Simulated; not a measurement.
# Cu2O (Cuprite) (Pn-3m): single point with PBE

Aim: the single point of Cu2O (Cuprite) with PBE.

Program: an electronic-structure code. These are calculated values, not measurements. Logs are shortened: lines on timing, memory, paths and dates and some standing lists are left out, and cuts for length are marked.

**Measured values to compare with.**

“Importance of surface oxygen vacancies for ultrafast hot carrier relaxation and transport in Cu2O”, 2021, arxiv:2103.03167 quotes, for a bulk crystal of Cu2O: band gap 2.17 eV (direct).

The results are compared with them further down.

### Step 1. Starting point

The structure is cubic, space group Pn-3m (No. 224). The conventional cell has a = 4.260 Å, b = 4.260 Å, c = 4.260 Å, α = 90.00°, β = 90.00°, γ = 90.00°. Around Cu (site symmetry -3m) lie 2 O at 1.84 Å. O (site symmetry -43m) has 4 Cu at 1.84 Å as nearest neighbours.

### Step 2. Single point, PBE

input.yaml reads:

```yaml
crystal:
  lattice:
    - [4.26, 0.0, 0.0]
    - [0.0, 4.26, 0.0]
    - [0.0, 0.0, 4.26]
  atoms:
    - { symbol: Cu, position: [0.75, 0.25, 0.75] }
    - { symbol: Cu, position: [0.75, 0.75, 0.25] }
    - { symbol: Cu, position: [0.25, 0.75, 0.75] }
    - { symbol: Cu, position: [0.25, 0.25, 0.25] }
    - { symbol: O, position: [0.5, 0.5, 0.5] }
    - { symbol: O, position: [0.0, 0.0, 0.0] }
hamiltonian:
  xc: pbe
  pseudopotentials: { kind: paw }
kpoints:
  mp_grid: { grid: [6, 6, 6] }
scf:
  occupations: { method: fermi_dirac, width: 0.05 }
basis:
  ecutwfc: "300 eV"
output:
  forces: true
  stress: true
  eigenvalues: true
  write_density: true
  write_potential: true
  elf: true
  volumetric_format: npy
```

Potentials or basis: built-in PAW.

Launch:

```console
$ dft run input.yaml --threads 2 --pin off --max-ram 5120MiB --backend cpu --events-out ev --progress --plain --runs-dir out
```

Log:

```text
Warning: basis.ecutwfc = 300 eV is below the records' recommended 420 eV, and the density's cutoff is lower with it unless basis.ecutrho_ratio is high enough to keep the records' density cutoff: compare with a run at a higher cutoff
Warning: RAYON_NUM_THREADS=2 ignored (pool sized by the plan → 2); use --threads N
Engine: dft, aarch64-unknown-linux-gnu
Pseudopotentials: kind: paw
Pseudopotential: Cu, paw, valence charge 19, recommended cutoff 420 eV (normal), Cu.paw
Pseudopotential: O, paw, valence charge 6, recommended cutoff 420 eV (normal), O.paw
Functional definition: PBE
  parameter kappa = 0.804
  parameter beta = 0.06672455060314922
  exchange = pbe_x(kappa = kappa, mu = beta*pi^2/3)
  correlation = pbe_c(beta = beta)
Crystal: 6 atoms, lattice volume = 77.309 Å³
Basis set: ecut = 300 eV, 925 PW (Γ), exchange–correlation on 50×50×50 points (8 copies of the dense FFT grid, shifted against one another)
Bands: 53, of which v1, the nominal top of the filled ones, is band 44 counted from 1 (43 counted from 0)
Symmetry: 48 space group operations
Space group: Pn-3m (ITA 224), of the structure as read, at distance tolerance 4.3e-5 Å
k-points: 20 of 216
Non-local potential: Cu, projectors of the file, l = 0: 3, l = 1: 2, l = 2: 3, l = 3: 1
Non-local potential: O, projectors of the file, l = 0: 2, l = 1: 2, l = 2: 1
PAW form: soft (Blöchl's): semilocal exchange-correlation on the pseudo side does not see the compensation charge
PAW one-centre angular grid: Cu, 590 points (default); XC on 64 Gauss nodes
PAW one-centre angular grid: O, 110 points (default); XC on 64 Gauss nodes
Initial density: superposition of atomic densities (neutral atoms: chi_scale 0, normalization atom), corrected by the library's trained network
Initial wavefunctions: pseudopotential atomic-orbital guess
Functional: x = pbe(κ = 0.804, μ = 0.2195149727645171), c = pbe(β = 0.06672455060314922)
SCF iter   1: F=—  HF=-27631.128538 eV  |F-HF|=—  |Δ(HF+E_count)|=         —  Δρ=1.41e-2  dr2=4.56e-2  ethr=1.77e-3  ⟨swp⟩=6.2  Hψ=3700  notcnv=0  defer=2
preconditioner: auto → Resta (q_TF=auto, 2.788 Å⁻¹)  ε∞=10.9  [insulator: Δε(μ)=0.526 eV  Ē_g=10.021 eV  σ=0.050 eV  W_gap=0.98  n_scr=26 (ndim 8)  ℏωp=31.6 eV  f_vac=0.024  D(μ)=0.01/eV (n_scr^D=0)  ε∞_Penn≈10.9]
SCF iter   2: F=—  HF=-27631.115218 eV  |F-HF|=—  |Δ(HF+E_count)|=   1.33e-2  Δρ=2.64e-2  dr2=3.05e-1  ethr=5.18e-5  ⟨swp⟩=2.0  Hψ=2226  notcnv=0  defer=54
SCF iter   3: F=—  HF=-27631.088745 eV  |F-HF|=—  |Δ(HF+E_count)|=   2.65e-2  Δρ=4.32e-3  dr2=5.77e-3  ethr=5.18e-5  ⟨swp⟩=2.0  Hψ=2012  notcnv=0  defer=54
SCF iter   4: F=—  HF=-27631.077332 eV  |F-HF|=—  |Δ(HF+E_count)|=   1.14e-2  Δρ=2.70e-3  dr2=3.08e-3  ethr=6.55e-6  ⟨swp⟩=2.0  Hψ=2197  notcnv=0  defer=54
SCF iter   5: F=—  HF=-27631.075355 eV  |F-HF|=—  |Δ(HF+E_count)|=   1.98e-3  Δρ=8.69e-4  dr2=1.31e-4  ethr=3.50e-6  ⟨swp⟩=2.1  Hψ=1572  notcnv=0  defer=54
SCF iter   6: F=—  HF=-27631.075518 eV  |F-HF|=—  |Δ(HF+E_count)|=   1.63e-4  Δρ=1.94e-4  dr2=8.80e-6  ethr=1.48e-7  ⟨swp⟩=2.0  Hψ=1886  notcnv=0  defer=54
SCF iter   7: F=—  HF=-27631.075518 eV  |F-HF|=—  |Δ(HF+E_count)|=   6.03e-8  Δρ=2.62e-5  dr2=4.91e-7  ethr=1.00e-8  ⟨swp⟩=2.0  Hψ=1886  notcnv=0  defer=54
SCF iter   8: F=-27631.075519 eV  HF=-27631.075519 eV  |F-HF|=1.16e-8  |Δ(HF+E_count)|=   4.03e-7  Δρ=4.03e-6  dr2=1.56e-8  ethr=1.14e-10  ⟨swp⟩=10.8  Hψ=6422  notcnv=0
SCF 1 converged in 8 iterations: F = -27631.075519 eV  dr2 = 1.56e-8
SCF converged after 8 iterations
Free energy (F): -27631.075519 eV
Harris-Foulkes:  -27631.075519 eV  (|F-HF|=1.16e-8)
Internal energy: -27631.075421 eV  (E = F + TS)
E sigma→0 (E₀):  -27631.075470 eV
Entropy (-TS):   -0.000098 eV (-0.016 meV/atom)
Fermi energy:    11.215940 eV
--- Per-component energies (eV) ---
  E_band       = -1839.812705
  E_kinetic    = 1550.251365
  E_local      = -19779.289449  (includes V_loc(G=0)·N_el)
  E_nonlocal   = 1720.699461
  E_hartree    = 8650.023760
  E_xc         = -499.041323
  E_vxc        = -641.463261  (∫ρ·V_xc dr)
  E_paw        = -7023.466569  (= ΣΔE_a)
  E_vpaw       = -1990.060366  (= ΣTr[D̂ρ^β])
  E_aug_tail   = 0.006485  (compensation charges beyond the density's cutoff)
  E_ewald      = -12250.259150
  E_smearing   = -0.000098  (= −TS)
  E_closure    = 0.000000  (closes the sum)
  Σ components = -27631.075519   (vs F -27631.075519, Δ=0.00e0)
--- Forces (eV/Å), atoms counted from 1 ---
  atom   1  Cu     0.00000000    -0.00000000    -0.00000000
  atom   2  Cu     0.00000000    -0.00000000    -0.00000000
  atom   3  Cu     0.00000000    -0.00000000     0.00000000
  atom   4  Cu     0.00000000    -0.00000000     0.00000000
  atom   5  O      0.00000000    -0.00000000    -0.00000000
  atom   6  O      0.00000000     0.00000000     0.00000000
  max |Σ_I F_I| component: 4.63e-18 eV/Å
--- Stress (GPa, compression-positive) ---
        2.105242       0.000000       0.000000
        0.000000       2.105242       0.000000
        0.000000       0.000000       2.105242
  P = ⅓ Tr σ = 2.1052 GPa (21.052 kbar)
--- Band table (eV; the first three rows and the last of 20) ---
  k-point 0: bands = ["-101.2396", "-101.2327", "-101.2327", "-101.2327", "-58.7770", "-58.7624", "-58.7624", "-58.7624", "-58.5466", "-58.5466", "-58.5373", "-58.5373", "-58.5373", "-58.5371", "-58.5371", "-58.5371", "-9.3043", "-8.5661", "3.6762", "3.6762", "3.6762", "6.0594", "6.1321", "6.1321", "6.1321", "7.8866", "7.8866", "8.0158", "8.0158", "8.0158", "8.8741", "8.8741", "8.9905", "8.9905", "8.9905", "9.1516", "9.1516", "9.1516", "9.3352", "9.3352", "9.3352", "10.9037", "10.9037", "10.9037", "11.4259", "12.1902", "12.1902", "18.8783", "18.8783", "18.8783", "20.2706", "20.2706", "20.2706"]
  k-point 1: bands = ["-101.2331", "-101.2328", "-101.2325", "-101.2325", "-58.7765", "-58.7614", "-58.7614", "-58.7604", "-58.5471", "-58.5458", "-58.5375", "-58.5375", "-58.5372", "-58.5352", "-58.5352", "-58.5328", "-9.2527", "-8.6144", "3.7479", "3.7815", "3.7815", "5.5355", "5.8787", "5.8787", "6.5157", "7.9367", "8.0144", "8.0465", "8.2103", "8.2103", "8.8822", "8.8965", "8.9360", "9.0369", "9.0369", "9.0521", "9.2057", "9.2057", "9.2139", "9.3093", "9.3093", "10.0573", "10.8430", "10.8430", "11.6758", "12.6218", "13.0813", "18.4093", "18.7578", "18.7578", "18.9460", "19.6910", "19.6910"]
  k-point 2: bands = ["-101.2343", "-101.2339", "-101.2339", "-101.2301", "-58.7724", "-58.7658", "-58.7609", "-58.7609", "-58.5443", "-58.5422", "-58.5408", "-58.5376", "-58.5372", "-58.5372", "-58.5341", "-58.5341", "-9.1169", "-8.7471", "3.9789", "4.0649", "4.0649", "4.8898", "5.3518", "5.3518", "6.9632", "7.9282", "8.0791", "8.3158", "8.5284", "8.5284", "8.6913", "8.7579", "8.8416", "8.9576", "8.9909", "8.9909", "9.1292", "9.1804", "9.2365", "9.2365", "9.5105", "9.5105", "10.6660", "10.6660", "12.3325", "13.6760", "13.6962", "16.9649", "18.5097", "18.5097", "18.6106", "18.9232", "18.9232"]
  k-point 19: bands = ["-101.2327", "-101.2326", "-101.2326", "-101.2326", "-58.7788", "-58.7609", "-58.7609", "-58.7609", "-58.5466", "-58.5466", "-58.5466", "-58.5339", "-58.5339", "-58.5338", "-58.5338", "-58.5338", "-9.1273", "-8.6425", "3.7810", "3.7810", "3.7810", "5.2463", "5.2463", "5.2463", "7.6838", "7.6838", "7.6838", "8.3861", "8.3861", "8.6152", "8.6152", "8.6152", "8.9528", "8.9528", "8.9528", "9.1467", "9.1467", "9.1467", "9.2790", "9.2790", "9.9042", "10.3472", "10.3472", "10.3472", "13.4011", "13.4011", "13.4011", "15.8315", "15.8315", "15.8315", "18.0095", "18.6431", "24.8918"]
```

rho_z.tsv:

```text
# z_ang	rho[e/angstrom^3]
# format = dft-planar-average/11
# lattice	4.260000000	0.000000000	0.000000000
# lattice	0.000000000	4.260000000	0.000000000
# lattice	0.000000000	0.000000000	4.260000000
# sites	6
# site	29	3.195000000	1.065000000	3.195000000
# site	29	3.195000000	3.195000000	1.065000000
# site	29	1.065000000	3.195000000	3.195000000
# site	29	1.065000000	1.065000000	1.065000000
# site	8	2.130000000	2.130000000	2.130000000
# site	8	0.000000000	0.000000000	0.000000000
0.000000	4.915533e-1
0.170400	4.724002e-1
0.340800	4.609839e-1
0.511200	5.888305e-1
0.681600	1.089261e0
0.852000	2.085874e0
[... 17 lines left out ...]
3.919200	4.609839e-1
4.089600	4.724002e-1
```

v_z.tsv:

```text
# z_ang	v_es[eV]	v_tot[eV]
# format = dft-planar-average/11
# xc	pbe
# density_cutoff_ev	1200
# datasets	Cu=:simpson_from_first_knot:soft	O=:simpson_from_first_knot:soft
# lattice	4.260000000	0.000000000	0.000000000
# lattice	0.000000000	4.260000000	0.000000000
# lattice	0.000000000	0.000000000	4.260000000
# sites	6
# site	29	3.195000000	1.065000000	3.195000000
# site	29	3.195000000	3.195000000	1.065000000
# site	29	1.065000000	3.195000000	3.195000000
# site	29	1.065000000	1.065000000	1.065000000
# site	8	2.130000000	2.130000000	2.130000000
# site	8	0.000000000	0.000000000	0.000000000
0.000000	8.747780e0	-1.178891e0
0.170400	8.586862e0	-1.449624e0
0.340800	7.658319e0	-2.614586e0
0.511200	5.898046e0	-4.624905e0
0.681600	4.001395e0	-6.805024e0
0.852000	2.322634e0	-8.819779e0
[... 17 lines left out ...]
3.919200	7.658319e0	-2.614586e0
4.089600	8.586862e0	-1.449624e0
```

Wall time 2.4 s (2 threads of Arm Neoverse V2, shared host); peak memory 0.34 GiB.

Results:

```yaml
Free_energy: -27631.0755 eV
Pressure: 2.1 GPa
Band_gap_on_the_k_mesh: 0.52 eV, direct
```

Levels at points of the mesh, in eV from the valence-band top:
```tsv
k point	band 41	band 42	band 43	band 44	band 45	band 46	band 47	band 48
(0.00, 0.00, 0.00)	-1.57	0.00	0.00	0.00	0.52	1.29	1.29	7.97
(0.00, 0.00, -0.50)	-1.17	-1.17	-0.37	-0.37	2.28	2.28	4.28	4.28
(0.00, -0.50, -0.50)	-1.20	-1.20	-0.63	-0.63	1.95	1.95	3.90	3.90
(-0.50, -0.50, -0.50)	-1.00	-0.56	-0.56	-0.56	2.50	2.50	2.50	4.93
```

Caveat: the pressure holds a Pulay correction of +31.3 GPa for the finite cutoff; the cutoff lies under the one recommended for these potentials.

### Step 3. How close it comes

Step 2. Against the measured gap of Cu2O, 2.17 eV (direct; quoted in “Importance of surface oxygen vacancies for ultrafast hot carrier relaxation and transport in Cu2O”, 2021, arxiv:2103.03167), the calculated 0.52 eV is off by -1.65 eV. So large a miss can be the level of theory's own, or it may mean another phase, state or a wrong row. The value is that of PBE on a finite k mesh, which can miss the band edges, without temperature or zero-point motion. Semilocal functionals fall short of measured gaps as a rule.
